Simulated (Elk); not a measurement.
Bi under changes of volume

One of the cells (35.070 Å³/atom); the others are scaled copies at fixed shape and fractional positions:

```
Bi
1.0
     2.26750    1.30914    3.93800
    -2.26750    1.30914    3.93800
     0.00000   -2.61828    3.93800
Bi
2
Direct
  0.76600 0.76600 0.76600
  0.23400 0.23400 0.23400
```

```yaml
Program: Elk 11.2.3 (patched build)
Functional: PBEsol
Potentials_or_basis: APW+lo converged
rgkmax: 10
k_mesh: 7 × 7 × 7
Occupations: fermi-dirac, width 0.05 eV
Spin: no spin polarisation
```

| volume (Å³/atom) | energy over the lowest point (meV/atom) | gap on the mesh (eV) | largest force (eV/Å) |
| --- | --- | --- | --- |
| 32.965 | 17.86 | 0.29 | 0.455 |
| 33.667 | 6.79 | 0.28 | 0.346 |
| 34.368 | 1.00 | 0.27 | 0.244 |
| 35.070 | 0.00 | 0.26 | 0.149 |
| 35.771 | ? | ? | ? |
| 36.472 | 10.27 | 0.24 | 0.023 |
| 37.174 | 20.73 | 0.24 | 0.100 |

Q: What does the run at 35.771 Å³/atom give?

A: Energy over the lowest point 3.26 meV/atom; gap on the mesh 0.25 eV; largest force 0.060 eV/Å.

Worked out: A Birch-Murnaghan fit of order 3 (a polynomial in V^(-2/3)) to the other rows has its minimum at 34.88 Å³/atom with B0 = V·E''(V) = 50 GPa and B' = 4.5 at fixed shape and positions, which overstates the stiffness. It gives 3.23 meV/atom at 35.771 Å³/atom, against the run's 3.26. A straight line through the other rows of the gap, of slope -0.442 eV per unit of ln V, gives 0.25 eV, against the run's 0.25.

Energies are extrapolated to zero smearing.

Caveats: spin-orbit coupling is left out, which as a rule narrows the gap of such compounds by several tenths of an eV; an odd mesh through Γ misses points on the zone boundary, where band edges often lie; forces at this basis size can be off by some per cent; some core charge leaks from the spheres.

Timing: 7 timed runs behind this (PBEsol equation of state; inputs of 2 atoms) took 81 to 95 s of wall time each (median 86 s), on 2 threads of Arm Neoverse V2. Launch command: `OMP_NUM_THREADS=2 elk`. The hosts were shared with other jobs, which can slow a run.
